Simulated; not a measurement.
# Energy ranking of Ga structures

The calculation used an electronic-structure code, DFT r2SCAN, scalar-relativistic, plane waves, PAW. All cells share a 500 eV cutoff and Γ-centred k meshes spaced at most 0.3 Å⁻¹ (0.19 for metals, 2π included).

These are static lattice energies at zero pressure. Larger cells and other orderings weren't all tried, so the list isn't exhaustive. For metals, differences of a few meV/atom aren't resolved. No run is spin-polarised.

```tsv
#	started from	space group	atoms	V (Å³/atom)	ΔE (meV/atom)	gap on mesh (eV)
1	database cell	Cmce (No. 64)	4	19.2	0	0.00
2	database cell	Cmcm (No. 63)	4	20.0	14	0.00
3	alpha-boron type	R-3m (No. 166)	12	21.6	55	0.00
4	database cell	Cmcm (No. 63)	2	18.1	82	0.00
5	alpha-mercury type	R-3m (No. 166)	1	18.4	96	0.00
6	database cell	I-43d (No. 220)	6	17.9	112	0.00
7	database cell	I-43d (No. 220)	6	17.9	123	0.00
8	trigonal selenium type, changed	R-3m (No. 166)	1	19.0	126	0.00
9	simple hexagonal type	P6/mmm (No. 191)	1	18.4	126	0.00
10	database cell	I4/mmm (No. 139)	1	17.9	137	0.00
11	fcc type	Fm-3m (No. 225)	1	17.8	141	0.00
12	simple cubic type	Pm-3m (No. 221)	1	19.1	143	0.00
13	beta-tin type	I4_1/amd (No. 141)	2	18.7	144	0.00
14	dhcp type	P6_3/mmc (No. 194)	4	17.9	146	0.00
15	samarium (9R) type	R-3m (No. 166)	3	17.9	150	0.00
16	hcp type	P6_3/mmc (No. 194)	2	18.0	158	0.00
17	omega type	P6/mmm (No. 191)	3	18.2	170	0.00
18	lonsdaleite type, changed	P6/mmm (No. 191)	2	22.4	171	0.00
19	bcc type	Im-3m (No. 229)	1	18.1	175	0.00
20	graphite type, changed	P6_3/mmc (No. 194)	4	21.7	183	0.00
21	beta-tungsten (A15) type	Pm-3n (No. 223)	8	18.4	189	0.00
22	diamond type	Fd-3m (No. 227)	2	24.0	316	0.00
```

The lowest structure: Space group Cmce (No. 64), orthorhombic, a = 4.479 Å, b = 7.594 Å, c = 4.518 Å. Ga has 1 Ga at 2.49 Å and 6 Ga at 2.67–2.76 Å.

```xyz
4
Lattice="2.2393 -3.7970 0.0000 2.2393 3.7970 0.0000 0.0000 0.0000 4.5181" Properties=species:S:1:pos:R:3 pbc="T T T"
Ga    2.2393   -1.1846    1.8756
Ga    2.2393   -2.6124    4.1347
Ga    2.2393    1.1846    2.6425
Ga    2.2393    2.6124    0.3834
```

The second: Space group Cmcm (No. 63), orthorhombic, a = 7.605 Å, b = 4.602 Å, c = 4.581 Å. Ga has 1 Ga at 2.48 Å and 6 Ga at 2.65–2.76 Å.

Task: Which structure would take over first under pressure, if all were incompressible?

Result: Number 4, Cmcm (No. 63), has the least ΔE/ΔV: 82 meV/atom over 19.21 − 18.14 Å³/atom, about 12 GPa. This crude estimate ignores compression.

Cost: 26 of the runs behind this (r2SCAN cell relaxation) took 14 s to 17 min of wall time each (median 2.2 min), on 1 to 4 threads of various Arm Neoverse and Intel Xeon processors (where recorded). Some hosts were shared, and the program was a development build.
